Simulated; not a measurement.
A (100) slab of Ti$_{2}$O (P-3m1 (No. 164)), 15 planes, outer planes Ti (top) and Ti (bottom), with 15 atoms (Ti10O5) in a surface cell of A = 14.315 Å², as cut from the bulk:

```
CELL_PARAMETERS angstrom
2.97897 0.00000 0.00000
0.00000 4.80530 0.00000
0.00000 0.00000 27.03937
ATOMIC_POSITIONS crystal
Ti 0.00000 0.73383 0.27737
O 0.50000 0.00000 0.30918
Ti 0.00000 0.26617 0.34098
Ti 0.50000 0.73383 0.37278
O 0.00000 0.00000 0.40459
Ti 0.50000 0.26617 0.43639
Ti 0.00000 0.73383 0.46820
O 0.50000 0.00000 0.50000
Ti 0.00000 0.26617 0.53180
Ti 0.50000 0.73383 0.56361
O 0.00000 0.00000 0.59541
Ti 0.50000 0.26617 0.62722
Ti 0.00000 0.73383 0.65902
O 0.50000 0.00000 0.69082
Ti 0.00000 0.26617 0.72263
```

Computed with DFT PBE, scalar-relativistic, plane waves, PAW. Settings: cutoff 420 eV, Γ-centred mesh 12×7×1 on the computed 15-atom cell, Gaussian smearing of 0.10 eV; no spin polarisation. The cell repeats along c with a dipole correction in the vacuum.

Against the same 15 atoms in the bulk, the slab as cut lies 5.165 eV higher and the relaxed slab 4.650 eV higher.

Problem. Work out the surface energy before and after relaxation.

Solution. The slab has two faces, so γ = (E_slab − N·E_bulk)/(2A), the mean of both. As cut: 5.165/(2 × 14.315) = 0.1804 eV/Å², and 1 eV/Å² = 16.02 J/m², so γ = 2.89 J/m². Relaxed: 4.650/(2 × 14.315) = 0.1624 eV/Å² = 2.60 J/m². Relaxation recovers 10 % of the cost of cutting.

Problem. What is the ideal work of this cut, per area?

Solution. Griffith's ideal work is 2γ: 5.78 J/m² if the new faces stay rigid, 5.20 J/m² if they relax. Other cuts parallel to this plane can cost less. One thickness was run, 15 planes, so γ can still shift with it.

Spin polarisation was left out, and a magnetic state may lie lower.

Cutting this suboxide costs 2.89 J/m², and relaxation lowers that only to 2.60 J/m², so most of the cost lies in the severed bonds rather than in the unrelaxed positions of the surface atoms. The plane runs across the oxygen-filled layers, so it breaks Ti–O bonds as well as Ti–Ti metallic bonding. The outermost Ti and the O just beneath it each lose a neighbour of the other kind. The modest energy gain suggests local adjustment of these atoms, helped by metallic electrons that screen the disturbance, rather than an extensive reconstruction, which a cell this small would in any case largely exclude.

Inversion through the central O makes the two faces of the cut slab equivalent. The unrelaxed mean is therefore the energy of each individual face, and the same holds after relaxation if that symmetry survives. Because the slab keeps the bulk composition, its surface energy doesn't depend on the oxygen chemical potential; whether an oxygen-richer or oxygen-poorer termination would be preferred under given conditions remains open.

Wall times, where recorded: PBE single point (2 runs, 3 to 15 atoms), 21 to 88 s each on 1 to 2 threads; PBE cell relaxation (3 atoms), 66 s on one thread; PBE relaxation (15 atoms), 13 min on 2 threads. They ran on AMD EPYC 7R43 (Zen 3) or Intel Xeon Platinum 8259CL (Skylake/Cascade Lake). Launch command of the longest: `dft run input.yaml --threads 2 --pin off --max-ram 5120MiB --backend cpu --events-out ev --progress --plain --runs-dir out`. The times give a sense of scale, and aren't a controlled comparison. The hosts were shared with other jobs. The program was a development build.
